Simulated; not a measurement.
## GdRh: the change of pressure with volume per atom

All results are calculated. Periodic Kohn-Sham DFT of a crystal at fixed atoms; pressure and stress are positive in compression; the energy is the free energy less that of spherical unpolarised free atoms; site moments are those in the method's own spheres, positive along +z.

Cell of the first row (space group Pm-3m, No. 221):
```
GdRh
1.0
      3.3655     0.0000     0.0000
      0.0000     3.3655     0.0000
      0.0000     0.0000     3.3655
Gd Rh
1 1
Direct
  0.00000 0.00000 0.00000
  0.50000 0.50000 0.50000
```

Settings of every row: method frozen-core PAW; functional PBE; relativity scalar; k mesh 11x11x11; filling fermi-dirac; smearing width 0.03 eV; wave cutoff 420 eV; paw set soft_2.

Atom:
```csv
element,start moment (bohr magneton)
Gd,7
Rh,0
```

Limits: no spin-orbit coupling on heavy atoms; open f shell, the state may not be the lowest; with one magnetic atom in the cell only parallel moments are possible.

```csv
row,volume per atom (Å³),pressure (GPa)
1,19.059,10.587
2,19.86,5.012
3,20.265,2.605
4,20.67,?
5,21.481,-3.289
```

Cell moment is 7.02 bohr magneton in every row.

Question: what pressure should row 4 give?

Worked fit of pressure. Take u = (V_r/V)^(2/3) − 1 with V_r = 20.062 Å³ an atom, which is twice the finite (Eulerian) strain; such expansions in the strain, on which the Birch-Murnaghan equation of state is built, carry the rest volume and the bulk modulus. The shown rows have u = 0.03478, 0.00677, -0.00669, -0.04454. Least squares give pressure = 3.7804 + 179.466 × u + 466.06 × u² GPa; a straight line predicts inner rows, each left out in turn, worse (root mean square 0.48 against 0.0095 GPa). The rows lie off it by 0.001, -0.005, 0.004, -0.001 (root mean square 0.0033 GPa). The withheld row has u = -0.01971, so the fit gives 3.7804 + 179.466 × (-0.01971) + 466.06 × (-0.01971)² = 0.424 GPa.

The calculation gave 0.432 GPa. The fit lies 0.008 GPa (1.9 % of the value, 0.058 % of the column's range) below it; its largest miss of a shown row is 0.005 GPa.

Time and hardware: 5 timed runs behind this (inputs of 2 atoms) took 12 to 24 s of wall time each (median 12 s), on one thread (processor not recorded). The program was a development build.
